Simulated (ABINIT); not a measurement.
The system is LuH2.

```xyz
3
Lattice="0.0000 2.5165 2.5165 2.5165 0.0000 2.5165 2.5165 2.5165 0.0000" Properties=species:S:1:pos:R:3 pbc="T T T"
Lu    0.0000    0.0000    0.0000
H     3.7748    3.7748    3.7748
H     1.2583    1.2583    1.2583
```

Program: ABINIT 10.8.3 (patched build). Alike in all runs: no spin polarisation; cell as given; cutoff (eV) 816; smearing fermi-dirac 0.05 eV. Hardware: 1 thread of Arm Neoverse V1 (shared host).

Order these runs on this cell by their wall time, lowest first.
A. task single point; level LDA; potentials or basis JTH PAW LDA v2.0; k mesh 5 × 5 × 5; mesh quality coarse
B. task single point; level PBEsol; potentials or basis JTH PAW PBE v2.0; k mesh 7 × 7 × 7; mesh quality not flagged
C. task band structure; level BLYP; potentials or basis JTH PAW PBE v2.0; k mesh 9 × 9 × 9; mesh quality not flagged

A (37 s), B (89 s), C (320 s).

Caveats: some runs use coarse meshes.

Runs at the PBE level aren't shown here.
